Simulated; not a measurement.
Co:

```
CELL_PARAMETERS angstrom
2.47200 0.00000 0.00000
-1.23600 2.14081 0.00000
0.00000 0.00000 4.02114
ATOMIC_POSITIONS crystal
Co 0.66667 0.33333 0.75000
Co 0.33333 0.66667 0.25000
```

Base run:

| Item | Value |
| --- | --- |
| Program | unnamed code |
| Functional | PBE |
| Potentials or basis | built-in PAW |
| Cutoff | 420 eV (not typed: the program's choice for these potentials) |
| k mesh | 10 × 10 × 6 |
| Occupations | fermi-dirac, width 0.05 eV |
| Spin | collinear spin, ferromagnetic start |
| Starting moments | [2.0, 2.0] μB |
| Fixed moment | 4 μB |

Its results: pressure 13.4 GPa; site moments Co +2.02 μB.

After a change of settings the same cell gave: pressure 52.0 GPa; site moments Co +2.79 μB. Which change was it?
A. fixed moment from 4 μB to 8 μB; moments at the start from [2.0, 2.0] to [4.0, 4.0]
B. fixed moment from 4 μB to 2 μB; moments at the start from [2.0, 2.0] to [1.0, 1.0]
C. fixed moment from 4 μB to 6 μB; moments at the start from [2.0, 2.0] to [3.0, 3.0]
D. fixed moment from 4 μB to 1 μB; moments at the start from [2.0, 2.0] to [0.5, 0.5]

C.

Caveats: the total moment is fixed, so each spin has its own Fermi level; the thresholds are loose for stress; the pressure on the cell as given is tens of GPa (some runs).

Cost: 7 timed runs behind this (PBE single point; inputs of 2 atoms) took 2.1 to 3.3 s of wall time each (median 2.3 s), on 2 threads of Arm Neoverse V1. Launch command: `dft run input.yaml --threads 2 --pin off --max-ram 5632MiB --backend cpu --events-out ev --progress --plain --runs-dir out`. The hosts were shared, and the program was a development build.
